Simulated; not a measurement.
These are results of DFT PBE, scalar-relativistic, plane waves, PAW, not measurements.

Plane waves to 420 eV, a k mesh through Γ of 9×9×9 on the computed 4-atom cell and Gaussian smearing (0.10 eV); no spin polarisation.

```
CELL_PARAMETERS angstrom
4.15363 0.25869 0.25869
0.25869 4.15363 0.25869
0.25869 0.25869 4.15363
ATOMIC_POSITIONS crystal
Zr 0.54597 0.49019 0.01039
Zr 0.49019 0.01039 0.54597
Zr 0.01039 0.54597 0.49019
Cu 0.95346 0.95346 0.95346
```

(1) Is this geometry at equilibrium? Which atom feels the largest force?

(2) Give all forces and the stress.

Answers

(1) It isn't. Atom 4 (Cu) feels (0.76, 0.76, 0.76) eV/Å, 1.323 eV/Å in size.

(2)
```tsv
atom	Fx	Fy	Fz
Zr1	-0.981	-0.145	0.362
Zr2	-0.145	0.362	-0.981
Zr3	0.362	-0.981	-0.145
Cu4	0.764	0.764	0.764
```
Stress (GPa, compression positive):
```
21.76 -5.36 -5.36
-5.36 21.76 -5.36
-5.36 -5.36 21.76
```

Timing: the PBE single point behind this (4 atoms in its input) took 24 s on one thread (processor not recorded). The program was a development build.
